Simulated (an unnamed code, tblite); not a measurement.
# BiTeBr with GFN2-xTB from a Python script

These are simulated results from tblite 0.8.0, not measurements. The cell began as a database structure and was relaxed with r2SCAN+rVV10 in plane waves (unnamed code). It may be hypothetical. All runs are without spin polarisation.

The symmetry is P3m1 (No. 156, trigonal); conventional cell a = 4.284 Å, c = 6.610 Å, 35.02 Å³ an atom. Bi has 3 Te at 3.02 Å and 3 Br at 3.10 Å; Te has 3 Bi at 3.02 Å; Br has 3 Bi at 3.10 Å.

tblite solves periodic systems at the zone centre alone, so the script builds a cluster of 3×3×2 conventional cells (54 atoms), which folds in a coarse mesh of k points.

The script, run.py:

```python
import json
from ase import Atoms
from ase.build import make_supercell
from ase.units import Bohr, GPa, Hartree
from tblite.interface import Calculator

atoms = Atoms(['Bi', 'Te', 'Br'],
              cell=[[4.284261, 0.0, 0.0], [-2.142131, 3.710279, -0.0], [0.0, -0.0, 6.609747]],
              scaled_positions=[[0.0, -0.0, 0.00713], [0.333333, 0.666667, 0.269455], [0.666667, 0.333333, 0.723415]],
              pbc=True)
cluster = make_supercell(atoms, [[3, 0, 0], [0, 3, 0], [0, 0, 2]])
calc = Calculator('GFN2-xTB', cluster.numbers, cluster.positions / Bohr, lattice=cluster.cell[:] / Bohr, periodic=cluster.pbc)
calc.set('temperature', 0.02 / Hartree)
calc.set('max-iter', 150)
res = calc.singlepoint()
levels = res.get('orbital-energies') * Hartree
nv = round(res.get('orbital-occupations').sum() / 2)
cells = len(cluster) // len(atoms)
out = {'energy_per_cell': res.get('energy') * Hartree / cells, 'homo': levels[nv - 1], 'lumo': levels[nv],
       'stress': (-res.get('virial') * Hartree / cluster.get_volume() / GPa).tolist(), 'charges': res.get('charges')[:len(atoms)].tolist(), 'electrons': 2 * nv / cells}
json.dump(out, open('results.json', 'w'))
for key, value in out.items():
    print(key, value)
```

Command: `python run.py`.

Output:

```
------------------------------------------------------------
  cycle        total energy    energy error   density error
------------------------------------------------------------
      1     -169.8692779384  -1.7000883E+02   3.6896423E-01
      2     -119.7067765716   5.0162501E+01   6.7800777E-01
      3     -168.4453119650  -4.8738535E+01   3.2293109E-01
      4     -173.3366775119  -4.8913655E+00   1.8637158E-01
      5     -174.8449699576  -1.5082924E+00   8.0778983E-02
      6     -174.9312700658  -8.6300108E-02   6.5151280E-02
      7     -174.9371251754  -5.8551096E-03   6.6465464E-02
      8     -174.7343134772   2.0281170E-01   6.8541850E-02
      9     -173.4949849704   1.2393285E+00   1.4637711E-01
     10     -173.7025228065  -2.0753784E-01   1.4932606E-01
     11     -173.7366144078  -3.4091601E-02   1.7531400E-01
     12     -173.8784166486  -1.4180224E-01   1.7251144E-01
     13     -174.1618306441  -2.8341400E-01   1.7975237E-01
     14     -174.2098178716  -4.7987228E-02   2.6967261E-01
     15     -174.4501565281  -2.4033866E-01   2.7140114E-01
     16     -174.6103105919  -1.6015406E-01   2.5829812E-01
     17     -175.5858098527  -9.7549926E-01   7.8100684E-02
     18     -175.5441725239   4.1637329E-02   8.5475280E-02
     19     -175.6078871063  -6.3714582E-02   3.8059085E-02
     20     -175.6334253900  -2.5538284E-02   3.2786782E-02
     21     -175.6313804010   2.0449890E-03   4.9237998E-02
     22     -175.6191890100   1.2191391E-02   6.8354571E-02
     23     -175.6517322091  -3.2543199E-02   3.2560658E-02
     24     -175.6570934515  -5.3612424E-03   1.7930554E-02
     25     -175.6601319606  -3.0385091E-03   1.4030775E-02
     26     -175.6577737352   2.3582254E-03   1.9696450E-02
     27     -175.6623232656  -4.5495304E-03   8.0497911E-03
     28     -175.6628145676  -4.9130203E-04   5.3121791E-03
     29     -175.6630717076  -2.5713995E-04   3.9371057E-03
     30     -175.6634061454  -3.3443785E-04   2.4150885E-03
     31     -175.6633556541   5.0491354E-05   3.2733970E-03
     32     -175.6633666251  -1.0970984E-05   2.9250290E-03
     33     -175.6633752412  -8.6160964E-06   2.3600997E-03
     34     -175.6633974201  -2.2178939E-05   1.4046790E-03
     35     -175.6634245530  -2.7132854E-05   3.1239229E-04
     36     -175.6634265105  -1.9575582E-06   1.7178455E-04
     37     -175.6634272645  -7.5393402E-07   1.2228507E-04
     38     -175.6634275494  -2.8495623E-07   1.3859137E-04
     39     -175.6634275880  -3.8565616E-08   1.0850279E-04
     40     -175.6634276174  -2.9467742E-08   8.5921435E-05
     41     -175.6634276323  -1.4827066E-08   7.1899675E-05
     42     -175.6634276113   2.0968258E-08   7.0650630E-05
     43     -175.6634274737   1.3760356E-07   8.9272839E-05
     44     -175.6634274718   1.9188633E-09   9.7218657E-05
     45     -175.6634275469  -7.5135432E-08   7.1317796E-05
     46     -175.6634276103  -6.3423272E-08   5.4709056E-05
     47     -175.6634276396  -2.9280187E-08   2.7501774E-05
     48     -175.6634276465  -6.9018427E-09   2.2776460E-05
     49     -175.6634276595  -1.3010094E-08   3.4441811E-06
------------------------------------------------------------

energy_per_cell -265.5580744670564
homo -8.520361493630066
lumo -6.990983975019218
stress [[-18.979720164075584, -4.192516036922366e-06, 5.3994725246039966e-05], [-4.192516036313776e-06, -18.979776552038203, -4.151330487071691e-05], [5.399472524611015e-05, -4.151330487026562e-05, -20.306459539857094]]
charges [0.589140528454446, -0.0738216272417469, -0.5153299208050184]
electrons 18.0
```

The cycle table is in hartree for the whole cluster, and the lines after it are in eV (the energy for one cell). The printed stress is in GPa and positive in compression, and the pressure is its mean diagonal.

GFN2-xTB gives a gap of 1.53 eV. On the same cell, plane-wave PBE (unnamed code, 12×12×4 k points and the special points) gives a gap of 1.16 eV and r2SCAN a gap of 1.45 eV; on shared hosts these took about 21 and 47 core-seconds on the 3-atom cell. Spin-orbit coupling, left out in all these runs, can cut or reorder the gap by tenths of an eV, up to about 1 eV with Pb or Bi. xTB was fitted to molecules, so gaps, charges and pressures of solids can be far off, and the gap also depends on the size of the cluster.

The pressure on this cell is -19.4 GPa (positive in compression).

xTB was fitted mostly to molecules, and a small cluster samples few k points, so gaps, pressures and kinks along a curve can be far from a solid's.

Spin-orbit coupling is left out; in compounds of Pb, Bi, Tl or Hg it can lower a gap by up to about 1 eV, split its edges or invert the bands.
